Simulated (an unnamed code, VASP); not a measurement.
# MoS2: VASP beside the unnamed code

Aim: how closely do two programs agree when they are given the same cell, functional and k mesh? The structure shown is the end of the VASP relaxation below.

Program: the unnamed code. Level of theory: plane waves, with VASP 6.6.1 beside it; single point at r2SCAN and band structure at r2SCAN. Results are calculated unless marked as measured.

## Step 1: Starting point

The cell holds 3 atoms: 2 S and 1 Mo. Its edges and angles: a = 3.184 Å, b = 3.184 Å, c = 18.104 Å, α = 90.0°, β = 90.0°, γ = 120.0°. It derives from MoS2. As first built, before any earlier steps moved the atoms (in the runner's words): kind sheets cut from a layered crystal; sheets 1. Vacuum lies along c.

## Step 2: VASP: relaxation, r2SCAN

This run makes the geometry at which the two programs are then compared.

Lines of VASP's logs that name or quote its potential files are left out.

INCAR reads:

```
SYSTEM = MoS2
PREC = Normal
ENCUT = 300
EDIFF = 1E-05
NELM = 120
ISMEAR = 0
SIGMA = 0.05
LREAL = .FALSE.
ALGO = Normal
METAGGA = R2SCAN
LASPH = .TRUE.
NBANDS = 15
LORBIT = 11
LWAVE = .FALSE.
LCHARG = .FALSE.
KPAR = 2
IBRION = 2
NSW = 40
ISIF = 2
EDIFFG = -0.03
POTIM = 0.4
MAXMIX = 40
IDIPOL = 3
LDIPOL = .TRUE.
DIPOL = 0.5 0.5 0.5
```

POSCAR reads:

```
MoS2
1.0
    3.1837189490      0.0000000000      0.0000000000
   -1.5918594750      2.7571814880      0.0000000000
    0.0000000000      0.0000000000     18.1039034533
S Mo
2 1
Direct
    0.6666666670      0.3333333330      0.5857247020
    0.6666666670      0.3333333330      0.4142752980
    0.3333333330      0.6666666670      0.4999964480
```

KPOINTS reads:

```
Automatic mesh
0
Gamma
9 9 1
0 0 0
```

The projector-augmented-wave data sets are S and Mo (PBE family, release 64).

Launch:

```bash
$ mpirun -np 2 vasp_std
```

Numbers of over 12 decimals in the logs are rounded to 6 here.

Log:

```text
[banner, memory and clock lines left out]
running    2 mpi-ranks, on    1 nodes
 distrk:  each k-point on    1 cores,    2 groups
 distr:  one band on    1 cores,    1 groups

 POSCAR found type information on POSCAR S Mo
 POSCAR found :  2 types and       3 ions
|                                                                             |
|               ----> ADVICE to this user running VASP <----                  |
|                                                                             |
|     You enforced a specific xc type in the INCAR file but a different       |
|     [... a line on the potential file left out ...]
|     I HOPE YOU KNOW WHAT YOU ARE DOING!                                     |
|                                                                             |

 LDA part: xc-table for (None), standard interpolation
 POSCAR, INCAR and KPOINTS ok, starting setup
 FFT: planning ... GRIDC
 FFT: planning ... GRID_SOFT
 FFT: planning ... GRID
 WAVECAR not read
 entering main loop
       N       E                     dE             d eps       ncg     rms          rms(c)
DAV:   1     0.695528734157E+02    0.69553E+02   -0.51658E+03   360   0.598E+02
DAV:   2    -0.397670301029E+02   -0.10932E+03   -0.10332E+03   503   0.163E+02
DAV:   3    -0.492599966292E+02   -0.94930E+01   -0.93695E+01   494   0.574E+01
DAV:   4    -0.494323937213E+02   -0.17240E+00   -0.17227E+00   423   0.891E+00
DAV:   5    -0.494376330031E+02   -0.52393E-02   -0.52388E-02   508   0.147E+00    0.270E+01
DAV:   6    -0.453292887783E+02    0.41083E+01   -0.67713E+00   451   0.195E+01    0.107E+01
DAV:   7    -0.451136768348E+02    0.21561E+00   -0.25194E+00   458   0.150E+01    0.799E+00
DAV:   8    -0.449276698523E+02    0.18601E+00   -0.33859E-01   451   0.524E+00    0.118E+00
DAV:   9    -0.449390638265E+02   -0.11394E-01   -0.43580E-02   479   0.152E+00    0.354E-01
DAV:  10    -0.449388918611E+02    0.17197E-03   -0.31372E-03   437   0.431E-01    0.682E-02
DAV:  11    -0.449395525979E+02   -0.66074E-03   -0.55143E-04   451   0.170E-01    0.723E-02
DAV:  12    -0.449399033862E+02   -0.35079E-03   -0.52595E-05   444   0.486E-02    0.605E-02
DAV:  13    -0.449406314883E+02   -0.72810E-03   -0.97364E-04   416   0.183E-01    0.433E-02
DAV:  14    -0.449407029035E+02   -0.71415E-04   -0.30691E-05   472   0.447E-02    0.268E-02
DAV:  15    -0.449409514588E+02   -0.24856E-03   -0.23910E-05   407   0.358E-02    0.144E-02
DAV:  16    -0.449410005922E+02   -0.49133E-04   -0.48111E-05   444   0.403E-02    0.888E-03
DAV:  17    -0.449410485626E+02   -0.47970E-04   -0.98977E-06   394   0.210E-02    0.535E-03
DAV:  18    -0.449410756372E+02   -0.27075E-04   -0.40679E-06   384   0.139E-02    0.697E-03
DAV:  19    -0.449411114104E+02   -0.35773E-04   -0.41019E-06   342   0.167E-02    0.368E-03
DAV:  20    -0.449411289081E+02   -0.17498E-04   -0.13804E-06   369   0.105E-02    0.283E-03
DAV:  21    -0.449411271570E+02    0.17510E-05   -0.51287E-07   327   0.669E-03
   1 F= -.44941127E+02 E0= -.44941127E+02  d E =-.449411E+02
 curvature:   0.00 expect dE= 0.000E+00 dE for cont linesearch  0.000E+00
 trial: gam= 0.00000 g(F)=  0.447E-03 g(S)=  0.000E+00 ort = 0.000E+00 (trialstep = 0.100E+01)
 search vector abs. value=  0.447E-03
 bond charge predicted
       N       E                     dE             d eps       ncg     rms          rms(c)
DAV:   1    -0.449413173464E+02   -0.18844E-03   -0.18460E-02   360   0.751E-01    0.121E-01
DAV:   2    -0.449413324885E+02   -0.15142E-04   -0.11705E-03   402   0.225E-01    0.137E-01
DAV:   3    -0.449413821081E+02   -0.49620E-04   -0.93860E-05   395   0.690E-02    0.596E-02
DAV:   4    -0.449413980011E+02   -0.15893E-04   -0.18864E-05   400   0.291E-02    0.229E-02
DAV:   5    -0.449414173620E+02   -0.19361E-04   -0.60671E-06   348   0.176E-02    0.183E-02
DAV:   6    -0.449414200492E+02   -0.26872E-05   -0.13454E-06   320   0.109E-02
   2 F= -.44941420E+02 E0= -.44941420E+02  d E =-.292892E-03
 trial-energy change:   -0.000293  1 .order   -0.000273   -0.000447   -0.000098
 step:   1.2794(harm=  1.2794)  dis= 0.00376  next Energy=   -44.941413 (dE=-0.286E-03)
 reached required accuracy - stopping structural energy minimisation
```

From OUTCAR (step 2):

```text
ion  position               nearest neighbor table
   1  0.667  0.333  0.586-   3 2.41   3 2.41   3 2.41
   2  0.667  0.333  0.414-   3 2.41   3 2.41   3 2.41
   3  0.333  0.667  0.500-   2 2.41   2 2.41   2 2.41   1 2.41   1 2.41   1 2.41

  LATTYP: Found a hexagonal cell.
 ALAT       =     3.1837189490
 C/A-ratio  =     5.6864012632

 Subroutine GETGRP returns: Found 12 space group operations
 (whereof  6 operations were pure point group operations)

The static configuration has the point symmetry C_3v.
 The point group associated with its full space group is D_3h.

 Found     12 irreducible k-points:

   k-points           NKPTS =     12   k-points in BZ     NKDIM =     12   number of bands    NBANDS=     15

   dimension x,y,z NGX =    14 NGY =   14 NGZ =   80
   dimension x,y,z NGXF=    28 NGYF=   28 NGZF=  160

   ENCUT  =  300.0 eV  22.05 Ry    4.70 a.u.   4.50  4.50 25.57*2*pi/ulx,y,z

   NELECT =      18.0000    total number of electrons

 k-points in reciprocal lattice and weights: Automatic mesh
   0.00000000  0.00000000  0.00000000       0.012
   0.11111111 -0.00000000  0.00000000       0.074
   0.22222222 -0.00000000  0.00000000       0.074
   0.33333333 -0.00000000  0.00000000       0.074
   0.44444444 -0.00000000  0.00000000       0.074
   0.11111111  0.11111111  0.00000000       0.074
   0.22222222  0.11111111  0.00000000       0.148
   0.33333333  0.11111111  0.00000000       0.148
   0.44444444  0.11111111  0.00000000       0.074
   0.22222222  0.22222222  0.00000000       0.074
   0.33333333  0.22222222  0.00000000       0.148
   0.33333333  0.33333333  0.00000000       0.025

 dipolmoment           0.000000      0.000000     -0.000879 electrons x Angstroem

 average (electrostatic) potential at core
       1 -96.5729       2 -96.5641       3 -50.2392

 E-fermi :  -2.1495

 k-point     1 :       0.0000    0.0000    0.0000
  band No.  band energies     occupation
    ...
      5      -5.1863      2.00000
      6      -4.2253      2.00000
      7      -4.0160      2.00000
      8      -4.0160      2.00000
      9      -2.3624      2.00000
     10       0.5687      0.00000
     11       0.5687      0.00000
     12       0.8055      0.00000
     13       0.8055      0.00000
     14       3.5865      0.00000
    ...

 k-point     2 :       0.1111   -0.0000    0.0000
  band No.  band energies     occupation
    ...
      5      -4.9908      2.00000
      6      -4.9905      2.00000
      7      -4.3020      2.00000
      8      -3.5542      2.00000
      9      -2.4788      2.00000
     10       0.3818      0.00000
     11       0.4017      0.00000
     12       0.6012      0.00000
     13       0.8762      0.00000
     14       3.8588      0.00000
    ...

 k-point     3 :       0.2222   -0.0000    0.0000
  band No.  band energies     occupation
    ...
      5      -5.9001      2.00000
      6      -4.8889      2.00000
      7      -4.4796      2.00000
      8      -3.6716      2.00000
      9      -2.9695      2.00000
     10      -0.0283      0.00000
     11       0.2014      0.00000
     12       0.6126      0.00000
     13       1.4695      0.00000
     14       4.5573      0.00000
    ...

  Total       -0.1131053     -0.1131053     -0.1085894      0.0000000      0.0000000     -0.0000000
  in kB       -1.1403053     -1.1403053     -1.0947773      0.0000000      0.0000000     -0.0000000
  external PRESSURE =      -1.1251293 kB  Pullay stress =       0.0000000 kB

  energy-cutoff  :      300.00
  volume of cell :      158.92
      direct lattice vectors                 reciprocal lattice vectors
     3.183718949  0.000000000  0.000000000     0.314098077  0.181344609  0.000000000
    -1.591859475  2.757181488  0.000000000     0.000000000  0.362689219  0.000000000
     0.000000000  0.000000000 18.103903453     0.000000000  0.000000000  0.055236706

 POSITION                                       TOTAL-FORCE (eV/Angst)
 -----------------------------------------------------------------------------------
      1.59186      0.91906     10.60684        -0.000000      0.000000      0.016627
      1.59186      0.91906      7.49706        -0.000000      0.000000     -0.016627
     -0.00000      1.83812      9.05189         0.000000     -0.000000      0.000000
 -----------------------------------------------------------------------------------
    total drift:                               -0.000016      0.000010     -0.117124

  FREE ENERGIE OF THE ION-ELECTRON SYSTEM (eV)
  ---------------------------------------------------
  free  energy   TOTEN  =       -44.9414200492 eV

  energy  without entropy=      -44.9414200492  energy(sigma->0) =      -44.94142005

 reached required accuracy - stopping structural energy minimisation

 vacuum level on the upper side and lower side of the slab         3.772         3.791

 total charge
# of ion       s       p       d       tot
------------------------------------------
    1        1.356   2.364   0.000   3.719
    2        1.356   2.364   0.000   3.719
    3        0.415   0.606   4.433   5.454
--------------------------------------------------
tot          3.126   5.333   4.433  12.892

[... 3 further parts left out ...]
```

This run has no spin polarisation, so a moment on Mo, if there is one, isn't seen. The data set Mo keeps the semicore shell frozen, which is cheaper and a little less accurate.

## Step 3: unnamed code: single point, r2SCAN

The unnamed code runs on its default PAW (the set named soft_2) files.

The same cell, functional, mesh and smearing now go to the unnamed code, which takes its cutoff from its data sets.

input.yaml reads:

```yaml
crystal:
  lattice:
    - [3.18371895, 0.0, 0.0]
    - [-1.59185947, 2.75718149, 0.0]
    - [0.0, 0.0, 18.10390345]
  atoms:
    - { symbol: S, position: [0.66666667, 0.33333333, 0.585887] }
    - { symbol: S, position: [0.66666667, 0.33333333, 0.414113] }
    - { symbol: Mo, position: [0.33333333, 0.66666667, 0.49999645] }
hamiltonian:
  xc: r2scan
  pseudopotentials: { kind: paw }
kpoints:
  mp_grid: { grid: [9, 9, 1] }
scf:
  occupations: { method: gaussian, width: 0.05 }
  n_extra_bands: 4
efield:
  axis: 3
  dipole_correction: true
  ramp_width: 0.04
output:
  forces: true
  eigenvalues: true
  write_density: true
  write_potential: true
  elf: true
  volumetric_format: npy
```

Launch:

```bash
$ dft run input.yaml --threads 2 --pin off --max-ram 4608MiB --backend cpu --events-out ev --progress --plain --runs-dir out
```

Log:

```text
scf.n_extra_bands = 4 over 13 filled bands (N_el = 26.0): the run solves 17 bands
Engine: dft, aarch64-unknown-linux-gnu
Pseudopotentials: kind: paw
Pseudopotential: S, paw, valence charge 6, recommended cutoff 500 eV (meta_gga), S.paw
Pseudopotential: Mo, paw, valence charge 14, recommended cutoff 500 eV (meta_gga), Mo.paw
Functional definition: r2SCAN
  parameter k0 = 0.174
  parameter k1 = 0.065
  parameter a1 = 4.9479
  exchange = r2scan_x(k0 = k0, k1 = k1, a1 = a1)
  correlation = r2scan_c
Crystal: 3 atoms, lattice volume = 158.918 Å³
Basis set: ecut = 500 eV, 4033 PW (Γ), exchange–correlation on 96×96×540 points (64 copies of the dense FFT grid, shifted against one another)
Bands: 17, of which v1, the nominal top of the filled ones, is band 13 counted from 1 (12 counted from 0)
Symmetry: 6 space group operations
Space group: P3m1 (ITA 156), of the structure as read, at distance tolerance 5.4e-5 Å
k-points: 12 of 81 (time reversal used)
Non-local potential: S, projectors of the file, l = 0: 2, l = 1: 2, l = 2: 2
Non-local potential: Mo, projectors of the file, l = 0: 3, l = 1: 2, l = 2: 2, l = 3: 1
PAW form: soft (Blöchl's): semilocal exchange-correlation on the pseudo side does not see the compensation charge
PAW frozen core: S, regenerated for the run's functional (the file was generated under x = pbe(κ = 0.804, μ = 0.219515), c = pbe(β = 0.066725))
PAW frozen core: Mo, regenerated for the run's functional (the file was generated under x = pbe(κ = 0.804, μ = 0.219515), c = pbe(β = 0.066725))
PAW one-centre angular grid: S, 302 points (default); XC on 160 Gauss nodes
PAW one-centre angular grid: Mo, 590 points (default); XC on 160 Gauss nodes
Initial density: superposition of atomic densities (neutral atoms: chi_scale 0, normalization atom), corrected by the library's trained network
Initial wavefunctions: pseudopotential atomic-orbital guess
Functional: x = r2scan, c = r2scan; τ floored in thin density (d = 2e-4 eV/Å³)
SCF iter   1: F=—  HF=-6782.074462 eV  |F-HF|=—  |Δ(HF+E_count)|=         —  Δρ=5.62e-3  dr2=5.30e-2  dr2_τ=5.06e-2  ethr=1.77e-3  p=-0.000 e·Å  D=-6.71e-6 V/Å  ΔV_dip=0.00 eV  dr2_dipole=7.25e-8  V_vac-E_F(+/−)=5.22/5.22 eV  ⟨swp⟩=9.5  Hψ=1465  notcnv=0
efield: sawtooth ramp at fractional position 0.9800 (placed from the atoms, in the widest stretch of the axis that holds none; the zero of the levels goes with the place), width 0.0400; the density the first Hamiltonian is built on has a dipole p = -0.000 e·Å; the dipole correction subtracts the counter field D = -6.71e-6 V/Å, which shifts the + side's vacuum level by +0.00 eV against the − side's; the planar-averaged density in the ramp window peaks in size at 5.1e-5 e/Å³
preconditioner: auto → none  [insulator: Δε(μ)=1.747 eV  Ē_g=8.557 eV  σ=0.050 eV  W_gap=1.00  n_scr=10 (ndim 8)  ℏωp=12.5 eV  f_vac=0.631  D(μ)=0.00/eV (n_scr^D=0)  ε∞_Penn≈3.1]
SCF iter   2: F=—  HF=-6782.141949 eV  |F-HF|=—  |Δ(HF+E_count)|=   6.75e-2  Δρ=6.39e-3  dr2=1.81e-1  dr2_τ=1.19e-2  ethr=2.04e-4  p=-0.000 e·Å  D=-2.10e-4 V/Å  ΔV_dip=0.00 eV  dr2_dipole=2.27e-6  V_vac-E_F(+/−)=5.62/5.62 eV  ⟨swp⟩=3.3  Hψ=584  notcnv=0  recentre
SCF iter   3: F=—  HF=-6782.116068 eV  |F-HF|=—  |Δ(HF+E_count)|=   2.59e-2  Δρ=3.39e-3  dr2=1.25e-2  dr2_τ=5.01e-4  ethr=2.04e-4  p=0.000 e·Å  D=9.96e-5 V/Å  ΔV_dip=-0.00 eV  dr2_dipole=4.47e-7  V_vac-E_F(+/−)=5.28/5.28 eV  ⟨swp⟩=3.2  Hψ=400  notcnv=0
SCF iter   4: F=—  HF=-6782.119022 eV  |F-HF|=—  |Δ(HF+E_count)|=   2.95e-3  Δρ=1.34e-3  dr2=8.57e-4  dr2_τ=8.92e-5  ethr=4.82e-5  p=-0.000 e·Å  D=-4.63e-4 V/Å  ΔV_dip=0.01 eV  dr2_dipole=9.95e-6  V_vac-E_F(+/−)=5.31/5.30 eV  ⟨swp⟩=2.7  Hψ=371  notcnv=0
SCF iter   5: F=—  HF=-6782.120661 eV  |F-HF|=—  |Δ(HF+E_count)|=   1.64e-3  Δρ=2.81e-4  dr2=1.04e-3  dr2_τ=1.32e-5  ethr=3.30e-6  p=0.002 e·Å  D=2.60e-3 V/Å  ΔV_dip=-0.05 eV  dr2_dipole=3.09e-4  V_vac-E_F(+/−)=5.25/5.30 eV  ⟨swp⟩=2.7  Hψ=416  notcnv=0
SCF iter   6: F=—  HF=-6782.120543 eV  |F-HF|=—  |Δ(HF+E_count)|=   1.18e-4  Δρ=1.06e-4  dr2=1.50e-5  dr2_τ=1.67e-6  ethr=3.30e-6  p=-0.000 e·Å  D=-2.35e-4 V/Å  ΔV_dip=0.00 eV  dr2_dipole=2.48e-6  V_vac-E_F(+/−)=5.27/5.27 eV  ⟨swp⟩=2.0  Hψ=237  notcnv=0
SCF iter   7: F=—  HF=-6782.120606 eV  |F-HF|=—  |Δ(HF+E_count)|=   6.30e-5  Δρ=3.94e-5  dr2=1.03e-6  dr2_τ=4.15e-7  ethr=5.77e-8  p=-0.000 e·Å  D=-1.30e-6 V/Å  ΔV_dip=0.00 eV  dr2_dipole=9.12e-9  V_vac-E_F(+/−)=5.27/5.27 eV  ⟨swp⟩=3.0  Hψ=417  notcnv=0
SCF iter   8: F=—  HF=-6782.120607 eV  |F-HF|=—  |Δ(HF+E_count)|=   1.68e-6  Δρ=1.36e-5  dr2=1.73e-7  dr2_τ=4.66e-8  ethr=3.98e-9  p=-0.000 e·Å  D=-6.01e-6 V/Å  ΔV_dip=0.00 eV  dr2_dipole=1.47e-10  V_vac-E_F(+/−)=5.27/5.27 eV  ⟨swp⟩=2.6  Hψ=416  notcnv=0
SCF iter   9: F=-6782.120608 eV  HF=-6782.120607 eV  |F-HF|=3.50e-8  |Δ(HF+E_count)|=   2.41e-7  Δρ=3.88e-6  dr2=1.52e-8  dr2_τ=1.25e-9  ethr=3.85e-10  p=0.000 e·Å  D=4.56e-6 V/Å  ΔV_dip=-0.00 eV  dr2_dipole=1.68e-10  V_vac-E_F(+/−)=5.27/5.27 eV  ⟨swp⟩=13.0  Hψ=1826  notcnv=0
SCF 1 converged in 9 iterations: F = -6782.120608 eV  dr2 = 1.52e-8
  greatest PAW one-centre occupation: 0.996 electrons in one spin orbital (limit 2), on the Mo atom at site 2 (counted from 0), in its partial waves of l = 0
WARN: The output density's exchange-correlation potential varies sharply where the density is thin. Do not read a vacuum level from v_tot or v_xc, or from such a field of the output density. On a cell that repeats whose density bears no net charge and no dipole along the vacuum's axis use v_es (v_loc + v_h of the components); under efield.dipole_correction with no amplitude use v_es + v_field, which holds any externa [...]
SCF converged after 9 iterations
Free energy (F): -6782.120608 eV
Harris-Foulkes:  -6782.120607 eV  (|F-HF|=3.50e-8)
Internal energy: -6782.120608 eV  (E = F + TS)
E sigma→0 (E₀):  -6782.120608 eV
Fermi energy:    0.214781 eV
Dipole field:    D = -0.000015 V/Å  (p = -0.000013 e·Å, saw-weighted, corrected)
Work function:   Φ+ = 5.2674 eV   Φ− = 5.2671 eV
Levels:          The Fermi level and band energies are counted from a zero that moves with the ramp; work functions are not
--- Per-component energies (eV) ---
  E_band       = -455.182082
  E_kinetic    = 654.032444
  E_local      = -13899.691246  (includes V_loc(G=0)·N_el)
  E_nonlocal   = 198.360054
  E_hartree    = 6582.966286
  E_xc         = -362.229816
  E_vxc        = -445.708173  (∫ρ·V_xc dr)
  E_paw        = -4435.792481  (= ΣΔE_a)
  E_vpaw       = -154.089410  (= ΣTr[D̂ρ^β])
  E_aug_tail   = 0.000008  (compensation charges beyond the density's cutoff)
  E_vtau       = 25.983797  (kinetic-family band-sum trace: ∫τ·v_τ [+ j·A + Jᵃ·Aᵃ] dr)
  E_efield     = 0.000000  (sawtooth field / dipole correction)
  E_vefield    = -0.000000  (∫n·V_field dr)
  E_ewald      = 4480.674880
  E_core_change = -0.440737  (= ΣΔE_core)
  E_smearing   = -0.000000  (= −TS)
  E_closure    = -0.000000  (closes the sum)
  Σ components = -6782.120608   (vs F -6782.120608, Δ=0.00e0)
--- Forces (eV/Å), atoms counted from 1 ---
  atom   1  S      0.00000000     0.00000000    -0.05087043
  atom   2  S      0.00000000     0.00000000     0.04886205
  atom   3  Mo    -0.00000000     0.00000000     0.00196978
  max |Σ_I F_I| component: 3.86e-5 eV/Å
--- Band table (eV; the first three rows and the last of 12) ---
  k-point 0: bands = [... 9 lower, -2.5371, -2.3233, -2.3233, -0.6306, 2.2621, 2.2621, 2.5157, 2.5157]
  k-point 1: bands = [... 9 lower, -3.2806, -2.6076, -1.8577, -0.7467, 2.0929, 2.1046, 2.3107, 2.5771]
  k-point 2: bands = [... 9 lower, -3.1900, -2.7765, -1.9669, -1.2414, 1.6864, 1.9149, 2.3259, 3.1876]
  k-point 11: bands = [... 9 lower, -4.4045, -3.6786, -2.9465, -0.7076, 1.0612, 2.6291, 3.0815, 4.5065]
```

The job ended after 6 s (2 threads of Arm Neoverse V2, shared host; peak memory 0.64 GiB).

## Step 4: Comparison

Known differences besides the potentials themselves: VASP keeps PBE cores, the unnamed code makes them for the functional; the data sets hold 26 valence electrons in the unnamed code (default PAW (the set named soft_2) files) and 18 in VASP; the cutoff is 500 eV in the unnamed code and 300 eV in VASP (PREC = Normal). Total energies have different zeros and are not compared.

Both answers:

```tsv
quantity	unnamed code	VASP	difference
gap on the k mesh (eV)	1.692	1.714	-0.023
```

At this near-relaxed geometry the largest component of a force difference is 67 meV/Å. A gap on the mesh is an upper bound, since the band edges may lie between its points.

## Step 5: Other set-ups

Further runs change the set-up of one program: the unnamed code's method, potentials or start, or VASP's data sets, cutoff or form of LDA. The table gives the unnamed code less VASP for each quantity, since a change that brings one quantity closer may part another.

```tsv
run	r.m.s. force difference (meV/Å)	gap on the k mesh (eV)
as above	31	-0.023
cores kept as stored	36	-0.024
The unnamed code's larger PAW set (cutoff 640 eV)	31	-0.020
norm-conserving potentials (cutoff 1088 eV)	30	-0.022
```

Wall times of the further runs, in the table's order: the unnamed code 5.4 s, the unnamed code 8.8 s and the unnamed code 21 s, on 2 threads of Arm Neoverse V2, shared host.

[end of part 1 of 2]

[Lines on the potential files, build, host, timing and source positions are cut from VASP's logs without a mark.]

[Logs are printed without paths, hosts, clocks, repeated set-up lines and the standing remarks that a program may print on its own settings, such as how far it seeks lower states.]

[Hosts, paths, dates, database ids (printed as entryN), source tags and the programs' standing remarks are cut or masked in the printed files.]
